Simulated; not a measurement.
Crystal: TlCl.

```
Tl Cl
1.0
     3.83400    0.00000    0.00000
     0.00000    3.83400    0.00000
     0.00000    0.00000    3.83400
Tl Cl
1 1
Direct
  0.00000 0.00000 0.00000
  0.50000 0.50000 0.50000
```

A run of the program on this cell left the log below. Logs are shortened: lines on timing, memory, paths and dates and some standing lists are left out, and cuts for length are marked.

```text
Warning: RAYON_NUM_THREADS=1 ignored (pool sized by the plan → 1); use --threads N
The last accepted step is kept in <dir> (removed where the run ends without a failure and the disk answers)
LAPW: plane waves up to 6.388 Å⁻¹, error target 1.0e-3 eV per atom; small_component_spin mean_spin; Cl in spheres of 1.466 Å, 15 of its electrons in bands, Dirac shells []; Tl in spheres of 1.754 Å, 35 of its electrons in bands, Dirac shells [] (how accurate: hamiltonian.pseudopotentials.lapw.basis_error, Limitations)
Engine: dft, x86_64-unknown-linux-gnu
Pseudopotentials: kind: all_electron
Pseudopotential: Tl, LAPW, valence charge 35, lapw/all_electron/scalar/gaussian/Tl, Koelling and Harmon's equation, gaussian nucleus
Pseudopotential: Cl, LAPW, valence charge 15, lapw/all_electron/scalar/gaussian/Cl, Koelling and Harmon's equation, gaussian nucleus
Functional definition: SPW92
  exchange = slater_x
  correlation = pw_c
Crystal: 2 atoms, lattice volume = 56.358 Å³
Basis set: ecut = 155.48191796594796 eV, 251 PW (Γ), exchange–correlation at level 2
Bands: 30, of which v1, the nominal top of the filled ones, is band 25 counted from 1 (24 counted from 0)
Symmetry: 48 space group operations
Space group: Pm-3m (ITA 221), of the structure as read, at distance tolerance 3.8e-5 Å
k-points: 20 of 343
Non-local potential: Tl, projectors of the file, none
Non-local potential: Cl, projectors of the file, none
Initial density: superposition of atomic densities (chi_scale 0.1, normalization cell, long waves kept (reshape's long-wave potential 0.01 eV rms))
Initial wavefunctions: plane waves of lowest kinetic energy (no species holds an atomic orbital)
Functional: x = slater, c = lda
[... 54 lines left out ...]
SCF 4 converged in 6 iterations: F = -563003.367212 eV  dr2 = 2.08e-9
relax step   4: F+E_penalty+E_count = -563003.36721190 eV  Δ(F+E_penalty+E_count) = -5.546e-4 eV  max|allowed force component| = 6.163e-32 eV/Å  Δτ_max = 0.0000 Å  P = +0.006 GPa  Ω = 50.395 Å³  (6 SCF iters, accepted)
iter 1 solved again at ethr=7.31e-12 eV; its pass at ethr=1.00e-1 eV (dr2=3.66e-9 eV) is discarded
SCF iter   1: F=—  HF=-563003.367212 eV  |F-HF|=—  |Δ(HF+E_count)|=         —  Δρ=8.31e-7  dr2=3.08e-10  ethr=7.31e-12  ⟨swp⟩=8.4  Hψ=3757  notcnv=0
preconditioner: auto → Resta (q_TF=auto, 2.725 Å⁻¹)  ε∞=3.6  [insulator: Δε(μ)=2.223 eV  Ē_g=14.617 eV  σ=0.050 eV  W_gap=1.00  n_scr=18 (ndim 8)  ℏωp=23.4 eV  f_vac=0.050  D(μ)=0.00/eV (n_scr^D=0)  ε∞_Penn≈3.6]
SCF iter   2: F=-563003.367212 eV  HF=-563003.367212 eV  |F-HF|=6.98e-10  |Δ(HF+E_count)|=   5.70e-8  Δρ=6.18e-7  dr2=2.11e-10  ethr=4.63e-12 (applied; sched 1.00e-12)  ⟨swp⟩=2.0  Hψ=1780  notcnv=0
SCF 5 converged in 2 iterations: F = -563003.367212 eV  dr2 = 2.11e-10
relax step   5: F+E_penalty+E_count = -563003.36721216 eV  Δ(F+E_penalty+E_count) = -2.586e-7 eV  max|allowed force component| = 1.274e-31 eV/Å  Δτ_max = 0.0000 Å  P = +0.006 GPa  Ω = 50.395 Å³  stress off target by 6.43e-3 GPa  SCF on the basis re-selected at this cell (its energy is not comparable with the rows above)  (2 SCF iters)
basis re-selected at this cell: Δ(F+E_penalty+E_count) = -2.586e-7 eV, ΔP = -0.000 GPa vs the last step (what re-selecting the basis moved, after the strain that the cell walked since its last selection, with what the two solves' SCF thresholds leave and, on support functions, any second-order correction that the steps lacked; it is no measure of the basis error at this ecutwfc). This SCF's stress stands 6.43e-3 GPa from its target on what of the cell is left free (relax.cell.stress_tol is 5.00e-2 GPa) and its largest allowed force component is 1.27e-31 eV/Å (relax.f_tol is 5.00e-3 eV/Å): within both
SCF converged after 2 iterations
Free energy (F): -563003.367212 eV
Harris-Foulkes:  -563003.367212 eV  (|F-HF|=6.98e-10)
Internal energy: -563003.367212 eV  (E = F + TS)
E sigma→0 (E₀):  -563003.367212 eV
Fermi energy:    10.620109 eV
--- Per-component energies (eV) ---
  E_band       = -3449.319886
  E_kinetic    = 644603.950605
  E_xc         = -10787.851148
  E_electrostatic = -1196819.466670  (all electrons and nuclei)
  E_smearing   = -0.000000  (= −TS)
  E_closure    = 0.000000  (closes the sum)
  E_atoms      = -562996.363123  (free atoms, spherical and without spin; not in F)
  Σ components = -563003.367212   (vs F -563003.367212, Δ=0.00e0)
  Basis errors (estimates in eV, not in F): energy 2.8e-4 per atom: plane waves 2.7e-4 (1.5e-4 summed), levels above the bands 3.7e-65, relativity 4.5e-9, radial functions 1.6e-5, core shells 8.8e-9; eigenvalues (radial functions only) 8.8e-5; not estimated: angular momenta, meshes, grids; target (lapw.basis_error) 1.0e-3; muffin-tin radii Cl 1.413 Å, Tl 1.690 Å
--- Forces (eV/Å), atoms counted from 1 ---
  atom   1  Tl    -0.00000000    -0.00000000    -0.00000000
  atom   2  Cl     0.00000000     0.00000000    -0.00000000
  max |Σ_I F_I| component: 2.05e-31 eV/Å
--- Stress (GPa, compression-positive) ---
        0.006425       0.000000       0.000000
        0.000000       0.006425      -0.000000
        0.000000      -0.000000       0.006425
  P = ⅓ Tr σ = 0.0064 GPa (0.064 kbar)
--- Relaxed structure (4 steps of the walk, 4 accepted, 1 SCFs on fresh bases) ---
  F+E_penalty+E_count = -563003.36721216 eV   max|allowed force component| = 1.274e-31 eV/Å   (the final SCF, on the basis selected at the relaxed cell)
  cell:  # Å, volume = 50.3952 Å³
    - [3.69371177070412, 1.3481509610710651e-33, -6.7407548053553255e-34]
    - [1.3481509610710651e-33, 3.69371177070412, 0.0]
    - [-8.024708101613482e-34, 0.0, 3.69371177070412]
  atoms:
    - { symbol: Tl, position: [1.4651266747861678e-35, -2.0930381068371107e-36, -1.0465190534190313e-36] }
    - { symbol: Cl, position: [0.5, 0.5, 0.5] }
```

Question: What input gives this log?

Answer: Relaxation of cell and atoms with LDA, no spin polarisation. The files as run (others can give the same):

input.yaml
```yaml
crystal:
  lattice:
    - [3.834, 0.0, 0.0]
    - [0.0, 3.834, 0.0]
    - [0.0, 0.0, 3.834]
  atoms:
    - { symbol: Tl, position: [0.0, 0.0, 0.0] }
    - { symbol: Cl, position: [0.5, 0.5, 0.5] }
kpoints:
  mp_grid: { grid: [7, 7, 7] }
scf:
  occupations: { method: fermi_dirac, width: 0.05 }
hamiltonian:
  xc: lda
  pseudopotentials: { kind: all_electron, lapw: { basis_error: 0.001 } }
output:
  forces: true
  stress: true
relax:
  f_tol: 0.005
  max_steps: 60
  cell: {}
```

Potentials or basis: all-electron LAPW, scalar-relativistic.
Launch:
```sh
$ dft run input.yaml --threads 1 --pin off --max-ram 3072MiB --backend cpu --events-out ev --progress --plain --runs-dir out
```

Caveat: spin-orbit coupling is left out, which as a rule narrows the gap of such compounds by several tenths of an eV; an odd mesh through Γ misses points on the zone boundary, where band edges often lie; the volume moved by -11 % from the deposited cell, more than functionals usually miss.

Time and hardware: the LDA cell relaxation behind this (2 atoms in its input) took 38 s of wall time on one thread of Intel Xeon at 2.5 GHz (Skylake/Cascade Lake), with a peak memory of 0.29 GiB. The host was shared, so the time is rough. The program was a development build.
